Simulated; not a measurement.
**MnPt: single point with PBEsol**

Crystal: MnPt.

```
Pt Mn
1.0
     2.83000    0.00000    0.00000
     0.00000    2.83000    0.00000
     0.00000    0.00000    3.66000
Pt Mn
1 1
Cartesian
  1.4439 1.4354 1.8402
  0.0088 0.0120 -0.0332
```

The cell isn't the ideal one: atoms moved at random, drawn with an rms of 0.05 Å.

```yaml
Program: an electronic-structure code
Task: single point
Functional: PBEsol
Potentials_or_basis: all-electron LAPW, scalar-relativistic
Cutoff: 276 eV (chosen from the basis error)
Basis_error_allowed: 0.001 eV/atom
k_mesh: 9 × 9 × 7
Occupations: fermi-dirac, width 0.05 eV
Spin: collinear spin, ferromagnetic start
Starting_moments: "[0.0, 4.0] μB"
```

```json
{"Pressure": "-3.9 GPa", "Largest force": "0.320 eV/Å", "Band gap on the k mesh": "none (metal or under the smearing width)", "Net moment": "4.14 μB per cell", "Absolute moment": "4.22 μB per cell", "Site moments": "Pt +0.35; Mn +3.74 μB"}
```

Forces on the atoms (eV/Å):
```
Pt  -0.081 -0.034 -0.308
Mn   0.081  0.034  0.308
```

Stress tensor (GPa, compression positive):
```
-2.65  0.01  0.10
 0.01 -2.64  0.04
 0.10  0.04 -6.53
```

Levels at points of the mesh, in eV from the Fermi level:
Spin up:
```csv
k point,band 29,band 30,band 31,band 32,band 33,band 34
"(0.00, 0.00, 0.00)",-0.41,-0.08,-0.08,2.85,10.22,10.38
```
Spin down:
```csv
k point,band 22,band 23,band 24,band 25,band 26,band 27,band 28,band 29,band 30,band 31
"(0.00, 0.00, 0.00)",-5.35,-5.34,-2.32,-2.32,-1.05,0.44,1.62,2.53,2.63,2.63
```

It took 3.9 min on 2 threads of Arm Neoverse V1 (shared host), peak memory 1.4 GiB.

The run has no spin-orbit coupling, so splittings on Pt are missing.
